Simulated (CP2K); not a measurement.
Crystal: MgTe.

```
CELL_PARAMETERS angstrom
4.20360 0.00000 0.00000
2.10180 3.64043 0.00000
2.10180 1.21348 3.43223
ATOMIC_POSITIONS crystal
Te 0.50000 0.50000 0.50000
Mg 0.00000 0.00000 0.00000
```

The cell comes from a database or a generator and needn't be the stable form of this composition.

Base run:

| Item | Value |
| --- | --- |
| Program | CP2K 2026.2 |
| Functional | PBE |
| Potentials or basis | POTENTIAL_UZH Te GTH-PBE-q6, Mg GTH-PBE-q10; DZVP-MOLOPT-PBE-GTH basis |
| Density cutoff | 19048 eV |
| k mesh | 8 × 8 × 8 |
| Occupations | fermi-dirac, width 0.05 eV |
| Spin | no spin polarisation |

Its results: band gap on the k mesh none (metal or under the smearing width); pressure 2.3 GPa.

Problem. The run is repeated on the same cell with these changes: potentials or basis from POTENTIAL_UZH Te GTH-PBE-q6, Mg GTH-PBE-q10; DZVP-MOLOPT-PBE-GTH basis to POTENTIAL_UZH Te GTH-PBE-q6, Mg GTH-PBE-q10; TZV2P-MOLOPT-PBE-GTH basis; basis sets from Te DZVP-MOLOPT-PBE-GTH-q6, Mg DZVP-MOLOPT-PBE-GTH-q10 to Te TZV2P-MOLOPT-PBE-GTH-q6, Mg TZV2P-MOLOPT-PBE-GTH-q10. What comes out?

Solution. Band gap on the k mesh 0.40 eV, indirect (least direct gap 2.13 eV); pressure 1.0 GPa.

Caveats: the basis of atomic orbitals isn't converged, which shifts pressures, moduli and gaps; spin-orbit coupling is left out, which moves the levels of the heavy elements (some runs).

A k mesh can miss the band edges.

Cost: of two timed runs behind this (PBE single point; inputs of 2 atoms), the shorter took 21 s of wall time and the longer 44 s, on one thread of Arm Neoverse V2. Launch command: `OMP_NUM_THREADS=1 cp2k.psmp -i mgte_scf.inp -o mgte_scf.out`. The hosts were shared, so the times are rough.
